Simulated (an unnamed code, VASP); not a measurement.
Given: the input of a run of VASP 6.6.1 on Al3Cu2.

Contents of INCAR:

```
PREC = Accurate
ENCUT = 520
EDIFF = 1E-7
ISMEAR = -1
SIGMA = 0.05
LREAL = False
LASPH = True
NELM = 60
ALGO = Normal
ISIF = 2
LWAVE = False
LCHARG = False
GGA = PE
NBANDS = 24
```

File KPOINTS:

```
Automatic mesh
0
Gamma
  8 8 6
```

The input POSCAR:

```
Al3Cu2
1.0
    4.0919516368      0.0000000000      0.0000000000
   -2.0459758184      3.5437340685      0.0000000000
    0.0000000000      0.0000000000      4.9927787000
Cu Al
2 3
Direct
    0.6697860000      0.3318200000      0.1676770000
    0.3286120000      0.6635430000      0.8410520000
    0.6599730000      0.3228990000      0.6548700000
    0.3422280000      0.6633170000      0.3503880000
    0.0181260000      0.0049460000     -0.0002010000
```

Potentials or basis: VASP PAW PBE potentials, release 64 (Cu, Al).

Command:

```bash
$ cat potpaw_PBE.64/Cu/POTCAR potpaw_PBE.64/Al/POTCAR > POTCAR
$ mpirun -np 1 vasp_std > vasp.out
```

Set up the same calculation for the unnamed code. Potentials there: unnamed-code PAW.

As run (the cutoff follows the program's own potentials):

Contents of input.yaml:

```yaml
crystal:
  lattice:
    - [4.0919516368, 0.0, 0.0]
    - [-2.0459758184, 3.5437340685, 0.0]
    - [0.0, 0.0, 4.9927787]
  atoms:
    - { symbol: Cu, position: [0.669786, 0.33182, 0.167677] }
    - { symbol: Cu, position: [0.328612, 0.663543, 0.841052] }
    - { symbol: Al, position: [0.659973, 0.322899, 0.65487] }
    - { symbol: Al, position: [0.342228, 0.663317, 0.350388] }
    - { symbol: Al, position: [0.018126, 0.004946, -0.000201] }
hamiltonian:
  xc: pbe
  pseudopotentials: { kind: paw }
kpoints:
  mp_grid: { grid: [8, 8, 6] }
scf:
  occupations: { method: fermi_dirac, width: 0.05 }
output:
  forces: true
  stress: true
  eigenvalues: true
```

Potentials or basis: unnamed-code PAW.

Launch:

```bash
$ dft run input.yaml --threads 2 --pin off --max-ram 5120MiB --backend cpu --events-out ev --progress --plain --runs-dir out
```

Both were run:

|  | VASP | unnamed code | unnamed code less VASP |
| --- | --- | --- | --- |
| gap on the k mesh at the Fermi level (eV) | none | none | - |
| pressure (GPa) | 4.3 | 4.1 | -0.24 |
| largest component of the traceless stress (GPa) | 0.51 | 0.50 | -0.003 |
| rms of the force components (eV/Å) | 0.205 | 0.204 | -0.0007 |

Atom by atom the forces differ by 0.002 eV/Å (rms over components). A gap of «none» marks a metal or a gap that the smearing closes. With one functional, cell and mesh, what is left measures potentials, basis and numerics. The two sets of potentials don't hold the same shells in valence.

Cost of the runs:

- unnamed code: 12 s of wall time on 2 threads of an Intel Xeon 6975P-C (Granite Rapids), started by `dft run input.yaml --threads 2 --pin off --max-ram 5120MiB --backend cpu --events-out ev --progress --plain --runs-dir out`.

Each run was timed once on a shared host, so it is rough. A time includes anything else that the run computed. The unnamed code was a development build. These times show the scale of the cost.
